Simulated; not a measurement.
# VO2 (Pnnm): reference runs

Reference runs on VO2: the cell as given and a disturbed copy.

Everything below comes from runs of the program. Logs are shortened: lines on timing, memory, paths and dates and some standing lists are left out, and cuts for length are marked.

## 1. The crystal as given

It takes space group Pnnm (No. 58, orthorhombic). The conventional cell has a = 4.479 Å, b = 4.530 Å, c = 3.038 Å, α = 90.00°, β = 90.00°, γ = 90.00°. V (site symmetry 2/m) is surrounded by 6 O at 1.91 to 1.99 Å. O (site symmetry m) is surrounded by 3 V at 1.91 to 1.99 Å.

The cell is a database's computed one.

## 2. Single point, PBE, collinear spin, ferromagnetic start

Contents of input.yaml:

```yaml
crystal:
  lattice:
    - [4.478754, 0.0, 0.0]
    - [0.0, 4.529512, 0.0]
    - [0.0, 0.0, 3.03751]
  atoms:
    - { symbol: V, position: [0.5, 0.5, 0.0], spin: 2.0 }
    - { symbol: V, position: [0.0, 0.0, 0.5], spin: 2.0 }
    - { symbol: O, position: [0.790267, 0.191674, 0.0] }
    - { symbol: O, position: [0.209733, 0.808326, 0.0] }
    - { symbol: O, position: [0.709733, 0.691674, 0.5] }
    - { symbol: O, position: [0.290267, 0.308326, 0.5] }
hamiltonian:
  xc: pbe
  pseudopotentials: { kind: paw }
magnetization:
  spin_polarized: true
kpoints:
  mp_grid: { grid: [6, 6, 9] }
scf:
  occupations: { method: fermi_dirac, width: 0.05 }
output:
  forces: true
  stress: true
  eigenvalues: true
```

Potentials or basis: built-in PAW.

On the command line:

```sh
$ dft run input.yaml --threads 2 --pin off --max-ram 5120MiB --backend cpu --events-out ev --progress --plain --runs-dir out
```

The log of the run:

```text
Warning: RAYON_NUM_THREADS=2 ignored (pool sized by the plan → 2); use --threads N
Engine: dft, aarch64-unknown-linux-gnu
Pseudopotentials: kind: paw
Pseudopotential: V, paw, valence charge 13, recommended cutoff 420 eV (normal), V.paw
Pseudopotential: O, paw, valence charge 6, recommended cutoff 420 eV (normal), O.paw
Functional definition: PBE
  parameter kappa = 0.804
  parameter beta = 0.06672455060314922
  exchange = pbe_x(kappa = kappa, mu = beta*pi^2/3)
  correlation = pbe_c(beta = beta)
Crystal: 6 atoms, lattice volume = 61.621 Å³
Basis set: ecut = 420 eV, 1203 PW (Γ), exchange–correlation on 60×64×48 points (8 copies of the dense FFT grid, shifted against one another)
Bands: 33, of which v1, the nominal top of the filled ones, is band 25 counted from 1 (24 counted from 0)
Symmetry: 8 space group operations
Space group: Pnnm (ITA 58), of the structure as read, at distance tolerance 3.9e-5 Å
Magnetic group: BNS 58.393 (UNI 491), of the structure as read, at distance tolerance 3.9e-5 Å
k-points: 80 of 324
Non-local potential: V, projectors of the file, l = 0: 3, l = 1: 2, l = 2: 3, l = 3: 1
Non-local potential: O, projectors of the file, l = 0: 2, l = 1: 2, l = 2: 1
PAW form: soft (Blöchl's): semilocal exchange-correlation on the pseudo side does not see the compensation charge
PAW one-centre angular grid: V, 590 points (default); XC on 64 Gauss nodes
PAW one-centre angular grid: O, 110 points (default); XC on 64 Gauss nodes
Initial density: superposition of atomic densities (chi_scale 0.1, normalization cell, long waves kept (reshape's long-wave potential 0.00 eV rms))
Starting moments: Σ|m| = 4 μB on 2 of 6 sites
Initial wavefunctions: pseudopotential atomic-orbital guess
Functional: x = pbe(κ = 0.804, μ = 0.2195149727645171), c = pbe(β = 0.06672455060314922)
iter 1 solved again at ethr=2.53e-3 eV; its pass at ethr=3.10e-3 eV (dr2=1.27e0 eV) is discarded
SCF iter   1: F=—  HF=-8099.210255 eV  |F-HF|=—  |Δ(HF+E_count)|=         —  Δρ=4.94e-2 (↑4.08e-2 ↓4.94e-2)  dr2=1.27e0  dr2_m=8.26e-1  M=2.000 μB ∫|m|=2.548 μB  β_m=0.30  ethr=2.53e-3  ⟨swp⟩=1.0  Hψ=24562  notcnv=0
Mixer restart at iter 1: flushing history
preconditioner: auto → Kerker (q_TF=auto, 2.635 Å⁻¹)  [metal: Δε(μ)=0.002 eV  Ē_g=9.519 eV  σ=0.050 eV  W_gap=0.01  n_scr=18 (ndim 8)  ℏωp=27.6 eV  f_vac=0.000  D(μ)=5.20/eV (n_scr^D=62)]
spin=Collinear: Kerker preconditioning applied to the charge; magnetization (m = ρ↑ − ρ↓) channel mixes plain (no charge-response kernel on spin).
SCF iter   2: F=—  HF=-8098.604883 eV  |F-HF|=—  |Δ(HF+E_count)|=   6.05e-1  Δρ=3.70e-2 (↑2.64e-2 ↓3.70e-2)  dr2=6.90e-1  dr2_m=3.98e-1  M=2.000 μB ∫|m|=2.577 μB  β_m=0.60  ethr=2.53e-3  ⟨swp⟩=2.0  Hψ=6484  notcnv=0
SCF iter   3: F=—  HF=-8098.493709 eV  |F-HF|=—  |Δ(HF+E_count)|=   1.11e-1  Δρ=8.42e-3 (↑8.18e-3 ↓8.42e-3)  dr2=1.50e-1  dr2_m=1.14e-2  M=2.000 μB ∫|m|=2.588 μB  β_m=0.64  ethr=1.38e-3  ⟨swp⟩=2.0  Hψ=8548  notcnv=0
SCF iter   4: F=—  HF=-8098.462588 eV  |F-HF|=—  |Δ(HF+E_count)|=   3.11e-2  Δρ=3.39e-3 (↑3.39e-3 ↓3.09e-3)  dr2=3.53e-2  dr2_m=5.48e-4  M=2.000 μB ∫|m|=2.589 μB  β_m=0.82  ethr=3.01e-4  ⟨swp⟩=2.8  Hψ=9669  notcnv=0  defer=66
SCF iter   5: F=—  HF=-8098.470601 eV  |F-HF|=—  |Δ(HF+E_count)|=   8.01e-3  Δρ=1.79e-3 (↑1.79e-3 ↓1.23e-3)  dr2=4.97e-3  dr2_m=1.14e-4  M=2.000 μB ∫|m|=2.567 μB  β_m=0.89  ethr=7.07e-5  ⟨swp⟩=2.1  Hψ=8721  notcnv=0  defer=107
SCF iter   6: F=—  HF=-8098.472565 eV  |F-HF|=—  |Δ(HF+E_count)|=   1.96e-3  Δρ=4.26e-4 (↑4.26e-4 ↓3.31e-4)  dr2=2.93e-4  dr2_m=7.45e-6  M=2.000 μB ∫|m|=2.566 μB  β_m=0.94  ethr=9.93e-6  ⟨swp⟩=2.2  Hψ=10066  notcnv=0  defer=130
SCF iter   7: F=—  HF=-8098.472874 eV  |F-HF|=—  |Δ(HF+E_count)|=   3.09e-4  Δρ=3.35e-4 (↑3.35e-4 ↓2.53e-4)  dr2=2.22e-4  dr2_m=1.37e-6  M=2.000 μB ∫|m|=2.566 μB  β_m=0.97  ethr=5.86e-7  ⟨swp⟩=2.0  Hψ=8001  notcnv=0  defer=130
SCF iter   8: F=—  HF=-8098.472906 eV  |F-HF|=—  |Δ(HF+E_count)|=   3.26e-5  Δρ=7.87e-5 (↑7.87e-5 ↓4.72e-5)  dr2=7.75e-6  dr2_m=3.32e-7  M=2.000 μB ∫|m|=2.564 μB  β_m=0.99  ethr=4.44e-7  ⟨swp⟩=2.3  Hψ=8063  notcnv=0  defer=130
SCF iter   9: F=—  HF=-8098.473023 eV  |F-HF|=—  |Δ(HF+E_count)|=   1.17e-4  Δρ=2.88e-5 (↑2.88e-5 ↓1.85e-5)  dr2=1.25e-6  dr2_m=1.99e-8  M=2.000 μB ∫|m|=2.564 μB  β_m=0.99  ethr=1.55e-8  ⟨swp⟩=2.3  Hψ=8224  notcnv=0  defer=130
SCF iter  10: F=—  HF=-8098.473023 eV  |F-HF|=—  |Δ(HF+E_count)|=   1.34e-7  Δρ=5.77e-6 (↑5.77e-6 ↓3.18e-6)  dr2=4.67e-8  dr2_m=1.68e-9  M=2.000 μB ∫|m|=2.564 μB  β_m=1.00  ethr=2.50e-9  ⟨swp⟩=2.5  Hψ=8905  notcnv=0  defer=130
SCF iter  11: F=-8098.473023 eV  HF=-8098.473023 eV  |F-HF|=2.27e-10  |Δ(HF+E_count)|=   1.28e-8  Δρ=9.93e-7 (↑9.93e-7 ↓6.91e-7)  dr2=9.68e-10  dr2_m=1.10e-10  M=2.000 μB ∫|m|=2.564 μB  ethr=9.34e-11  ⟨swp⟩=3.6  Hψ=16413  notcnv=0
SCF 1 converged in 11 iterations: F = -8098.473023 eV  dr2 = 9.68e-10
SCF converged after 11 iterations
Magnetization: 2.0000 μB (26.0000 up, 24.0000 down)
Absolute magnetization: 2.5645 μB (∫|ρ↑−ρ↓|, with the PAW one-centre terms)
Spin contamination: 0.0486 ħ² per cell (⟨S²⟩ above its minimum at these occupations)
Per-site moments (μB) at R_I (Å): [(0.8569543169593696, 0.7870525019932968), (0.8569543169593695, 0.7870525019932968), (-0.0635923183238361, 0.7870525019932969), (-0.06359231832383605, 0.7870525019932968), (-0.06359231832383613, 0.7870525019932969), (-0.06359231832383613, 0.7870525019932968)]
Free energy (F): -8098.473023 eV
Harris-Foulkes:  -8098.473023 eV  (|F-HF|=2.27e-10)
Internal energy: -8098.430291 eV  (E = F + TS)
E sigma→0 (E₀):  -8098.451657 eV
Entropy (-TS):   -0.042732 eV (-7.122 meV/atom)
Fermi energy:    10.198330 eV
--- Per-component energies (eV) ---
  E_band       = -470.877249
  E_kinetic    = 1363.286689
  E_local      = -3585.075128  (includes V_loc(G=0)·N_el)
  E_nonlocal   = 91.797923
  E_hartree    = 1444.689343
  E_xc         = -553.637826
  E_vxc        = -704.110652  (∫ρ·V_xc dr)
  E_paw        = -2850.475862  (= ΣΔE_a)
  E_vpaw       = -526.165499  (= ΣTr[D̂ρ^β])
  E_aug_tail   = 0.010218  (compensation charges beyond the density's cutoff)
  E_ewald      = -4009.025648
  E_smearing   = -0.042732  (= −TS)
  E_closure    = -0.000000  (closes the sum)
  Σ components = -8098.473023   (vs F -8098.473023, Δ=0.00e0)
--- Forces (eV/Å), atoms counted from 1 ---
  atom   1  V      0.00000000     0.00000000     0.00000000
  atom   2  V      0.00000000    -0.00000000     0.00000000
  atom   3  O      0.24301896    -0.12208464    -0.00000000
  atom   4  O     -0.24301896     0.12208464     0.00000000
  atom   5  O     -0.24301896    -0.12208464     0.00000000
  atom   6  O      0.24301896     0.12208464    -0.00000000
  max |Σ_I F_I| component: 5.55e-17 eV/Å
--- Stress (GPa, compression-positive) ---
       -2.768092      -0.000000       0.000000
       -0.000000      -2.101263       0.000000
        0.000000       0.000000     -20.289443
  P = ⅓ Tr σ = -8.3863 GPa (-83.863 kbar)
--- Band table (eV; the first three rows and the last of 160) ---
  k-point 0 ↑: bands = ["-55.7807", "-55.7722", "-29.6010", "-29.5981", "-29.5461", "-29.5245", "-29.5176", "-29.5161", "-9.3776", "-7.9699", "-7.4881", "-7.4767", "2.9096", "3.4744", "3.9447", "5.0322", "5.0559", "6.2728", "6.5028", "6.5571", "8.2183", "8.6345", "8.6498", "9.0746", "9.4480", "9.6965", "9.8507", "9.8623", "9.8861", "11.9863", "12.1844", "14.0344", "14.0370"]
  k-point 1 ↑: bands = ["-55.7787", "-55.7708", "-29.5966", "-29.5937", "-29.5670", "-29.5468", "-29.5164", "-29.5148", "-9.2765", "-7.9382", "-7.5177", "-7.5068", "3.0583", "3.5709", "4.0753", "4.9013", "4.9603", "6.2196", "6.5124", "6.6981", "7.6510", "8.2383", "8.2800", "8.9625", "9.7336", "9.7871", "9.8846", "10.1740", "10.1925", "11.9921", "12.2735", "13.8437", "13.8484"]
  k-point 2 ↑: bands = ["-55.7737", "-55.7672", "-29.6192", "-29.6031", "-29.5854", "-29.5825", "-29.5134", "-29.5116", "-8.9994", "-7.8746", "-7.5924", "-7.5833", "3.4546", "3.8135", "4.4593", "4.7554", "4.8545", "5.5314", "6.6849", "6.9333", "7.0271", "7.5521", "7.5986", "8.4806", "9.9233", "9.9847", "10.1534", "10.6888", "10.6970", "11.8114", "12.6093", "13.4846", "13.5029"]
  k-point 79 ↓: bands = ["-54.6127", "-54.6127", "-28.5702", "-28.5702", "-28.5280", "-28.5280", "-28.3097", "-28.3097", "-8.0346", "-8.0346", "-7.9450", "-7.9450", "4.0295", "4.0295", "4.1143", "4.1143", "5.4588", "5.4588", "6.3207", "6.3207", "7.5369", "7.5369", "8.2872", "8.2872", "11.4673", "11.4673", "11.7458", "11.7458", "11.8024", "11.8024", "13.6878", "13.6878", "14.3907"]
```

It took 14 s on 2 threads of Arm Neoverse V1, shared host; peak memory 0.52 GiB.

What came out:

| Item | Value |
| --- | --- |
| Free energy | -8098.4730 eV |
| Pressure | -8.4 GPa |
| Largest force | 0.272 eV/Å |
| Band gap on the k mesh | none (metal or under the smearing width) |
| Net moment | 2.00 μB per cell |
| Absolute moment | 2.56 μB per cell |
| Site moments | V +0.86; O -0.06 μB |

Forces on the atoms (eV/Å):
```
V    0.000  0.000  0.000
V    0.000  0.000  0.000
O    0.243 -0.122  0.000
O   -0.243  0.122  0.000
O   -0.243 -0.122  0.000
O    0.243  0.122  0.000
```

Levels at points of the mesh, in eV from the Fermi level:
Spin up:
```
             k point  band 23  band 24  band 25  band 26  band 27  band 28  band 29  band 30
  (0.00, 0.00, 0.00)    -1.55    -1.12    -0.75    -0.50    -0.35    -0.34    -0.31     1.79
 (0.00, -0.50, 0.00)    -1.87    -1.87    -0.16    -0.16     0.40     0.40     0.93     0.93
 (-0.50, 0.00, 0.00)    -1.77    -1.77    -0.15    -0.15     0.39     0.39     0.94     0.94
(-0.50, -0.50, 0.00)    -2.40    -2.40    -0.73    -0.73    -0.30    -0.30     1.33     1.33
```
Spin down:
```
             k point  band 22  band 23  band 24  band 25  band 26  band 27
  (0.00, 0.00, 0.00)    -1.69    -1.67    -1.27     0.62     0.74     0.80
 (0.00, -0.50, 0.00)    -3.24    -2.01    -2.01     1.17     1.17     1.53
 (-0.50, 0.00, 0.00)    -3.20    -1.91    -1.91     1.18     1.18     1.52
(-0.50, -0.50, 0.00)    -2.84    -2.46    -2.46     0.61     0.61     0.91
```

Caveat: the pressure holds a Pulay correction of +0.8 GPa for the finite cutoff; semilocal functionals often make such compounds metallic where correlation or magnetic order opens a gap, which also shifts bond lengths. With open d or f shells a metallic result of PBE can be an artefact of self-interaction; +U or a hybrid may open a gap.

## 3. Single point, PBE, collinear spin, ferromagnetic start (atoms moved at random, drawn with an rms of 0.05 Å)

Contents of input.yaml:

```yaml
crystal:
  lattice:
    - [4.478754, 0.0, 0.0]
    - [0.0, 4.529512, 0.0]
    - [0.0, 0.0, 3.03751]
  atoms:
    - { symbol: V, position: [0.492811, 0.501892, -0.003893], spin: 2.0 }
    - { symbol: V, position: [-0.007156, 0.003522, 0.511466], spin: 2.0 }
    - { symbol: O, position: [0.794833, 0.179475, -0.00255] }
    - { symbol: O, position: [0.20575, 0.803369, 0.014515] }
    - { symbol: O, position: [0.716068, 0.694769, 0.508492] }
    - { symbol: O, position: [0.295778, 0.308428, 0.499313] }
hamiltonian:
  xc: pbe
  pseudopotentials: { kind: paw }
magnetization:
  spin_polarized: true
kpoints:
  mp_grid: { grid: [6, 6, 9] }
scf:
  occupations: { method: fermi_dirac, width: 0.05 }
output:
  forces: true
  stress: true
  eigenvalues: true
```

Potentials or basis: built-in PAW.

On the command line:

```sh
$ dft run input.yaml --threads 2 --pin off --max-ram 5120MiB --backend cpu --events-out ev --progress --plain --runs-dir out
```

Wall time 57 s (2 threads of Arm Neoverse V1, shared host); peak memory 0.7 GiB.

The run converged. Its results:

- Free energy: -8098.4495 eV
- Pressure: -7.5 GPa
- Largest force: 0.763 eV/Å
- Band gap on the k mesh: none (metal or under the smearing width)
- Net moment: 2.00 μB per cell
- Absolute moment: 2.56 μB per cell
- Site moments: V +0.88, +0.81; O -0.06, -0.07 μB

Forces in eV/Å, atoms in the order of the input:
```
V   -0.041  0.246 -0.035
V    0.010 -0.250 -0.116
O    0.055  0.442  0.249
O    0.260 -0.005 -0.185
O   -0.553 -0.525 -0.036
O    0.269  0.091  0.122
```

Stress tensor (GPa, compression positive):
```
 -2.31   0.25  -0.33
  0.25  -1.69   0.25
 -0.33   0.25 -18.39
```

Levels at points of the mesh, in eV from the Fermi level:
Spin up:
```
             k point  band 22  band 23  band 24  band 25  band 26  band 27  band 28  band 29  band 30  band 31
  (0.00, 0.00, 0.00)    -1.73    -1.69    -1.16    -0.71    -0.40    -0.34    -0.28    -0.26     1.77     1.95
 (0.00, -0.50, 0.00)    -3.30    -2.03    -1.85    -0.19    -0.06     0.29     0.44     0.83     0.99     3.37
 (-0.50, 0.00, 0.00)    -3.27    -1.88    -1.82    -0.18    -0.05     0.26     0.45     0.88     0.97     3.40
(-0.50, -0.50, 0.00)    -2.79    -2.48    -2.45    -0.73    -0.58    -0.30    -0.27     1.26     1.34     3.16
```
Spin down:
```csv
k point,band 22,band 23,band 24,band 25,band 26,band 27
"(0.00, 0.00, 0.00)",-1.79,-1.77,-1.32,0.66,0.78,0.82
"(0.00, -0.50, 0.00)",-3.19,-2.16,-1.99,1.17,1.21,1.43
"(-0.50, 0.00, 0.00)",-3.18,-2.01,-1.95,1.20,1.21,1.40
"(-0.50, -0.50, 0.00)",-2.85,-2.52,-2.50,0.62,0.70,0.85
```

Caveat: the pressure holds a Pulay correction of +0.8 GPa for the finite cutoff; semilocal functionals often make such compounds metallic where correlation or magnetic order opens a gap, which also shifts bond lengths.
